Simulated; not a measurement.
Rb2O: strain energy, fitted

Rb2O, Fm-3m, a = 6.693 Å. The program: PBEsol, PAW, 420 eV, Γ-centred 6×6×4 mesh on 6 atoms, Gaussian smearing 0.02 eV; no spin polarisation. Series: shear of c along a, cell held, atoms relaxed; x is the strain in per cent (engineering shear). The axes a, b, c are those of the computed cell (4.732, 4.732, 6.693 Å), along [1 1 0], [-1 1 0], [0 0 1] of the cell named above. y is the free energy over the unstrained cell, V0 = 24.980 Å³/atom. Symmetry makes y even in x.

| x (%) | y (meV/atom) |
| --- | --- |
| 0.0 | 0.00 |
| 1.5 | ? |
| 3.0 | 0.32 |
| 4.5 | 0.70 |
| 6.0 | 1.23 |
| 9.0 | 2.79 |

Q: Fit y = c2 x² + c4 x⁴ to the other rows, turn c2 into a modulus, and predict the missing energy.

A: Least squares on the rows shown. y = 0.03433 x² + 1.193×10⁻⁶ x⁴. In eV per unit strain² c2 is 0.3433; this is the shear stiffness (E = ½ C V0 γ²): 2 × 0.3433 × 160.2 / (24.980) = 4.4 GPa. Energies this small carry numerical noise of a few hundredths of a meV. With a term in x⁶ added, the coefficient of x² becomes 0.03586, 4 % more, which shows how far this figure hangs on the form. At x = 1.5 the fit asked for gives 0.08 meV/atom. The run gave 0.09 meV/atom, so the fit is 0.01 meV/atom too low, within twice the rms miss on the fitted rows (0.007 meV/atom).

Run times: 12 of the runs behind this (inputs of 6 atoms) needed 8.2 to 48 s of wall time each (median 31 s), on one thread (processor not recorded). Of these: PBEsol single point, 8.2 s; PBEsol relaxation (5 runs), 23 to 35 s each. This isn't a like-for-like benchmark. The program was a development build.
